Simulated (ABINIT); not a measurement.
Runs of ABINIT 10.8.3 (patched build) on HfS2. The structure is trigonal, space group P-3m1 (No. 164). Conventional cell: a = 3.640 Å, b = 3.640 Å, c = 6.056 Å, α = 90.00°, β = 90.00°, γ = 120.00°. Hf (site symmetry -3m) has 6 S at 2.54 Å as nearest neighbours. S (site symmetry 3m) is surrounded by 3 Hf at 2.54 Å. The cell is a database's computed one.

| task | level | potentials or basis | k mesh | mesh quality | gap on the mesh (eV) | pressure (GPa) | largest force (eV/Å) |
| --- | --- | --- | --- | --- | --- | --- | --- |
| single point | LDA | JTH PAW LDA v2.0 | 6 × 6 × 4 | not flagged | 1.06 | (b) | 0.27 |
| single point | PBEsol | JTH PAW PBE v2.0 | 3 × 3 × 2 | coarse | 1.26 | -0.9 | 0.19 |
| band structure | PBE | JTH PAW PBE v2.0 | 8 × 8 × 5 | not flagged | 1.22 | 1.5 | 0.16 |
| band structure | PW91 | JTH PAW PBE v2.0 | 8 × 8 × 5 | not flagged | 1.21 | (a) | 0.14 |
| band structure | PBEsol | JTH PAW PBE v2.0 | 8 × 8 × 5 | not flagged | 1.13 | -1.7 | 0.05 |

Alike in all rows: no spin polarisation; cell as given; cutoff (eV) 544; smearing fermi-dirac 0.05 eV.

Estimate the missing entries.

(a) 1.4; (b) -4.2.

Caveats: some runs use coarse meshes; spin-orbit coupling is left out, which moves the levels of the heavy elements; this functional lacks dispersion, which binds the layers, so the pressure and a relaxed spacing across them are unreliable (some runs); the PAW data sets were made with another functional, which shifts forces and pressure a little (some runs); an odd mesh through Γ misses points on the zone boundary, where band edges often lie (some runs).

A k mesh can miss the band edges, and the runs leave out spin-orbit coupling on Hf.

Wall times with 3 atoms in the input: PBEsol single point, 14 s; LDA single point, 21 s; PBE band structure, 83 s; PBEsol band structure, 91 s; PW91 band structure, 93 s. They ran on one thread of Arm Neoverse V2. Launch command: `abinit run.abi > log 2>&1`. Each time covers all that its run computed. The hosts were shared with other jobs.
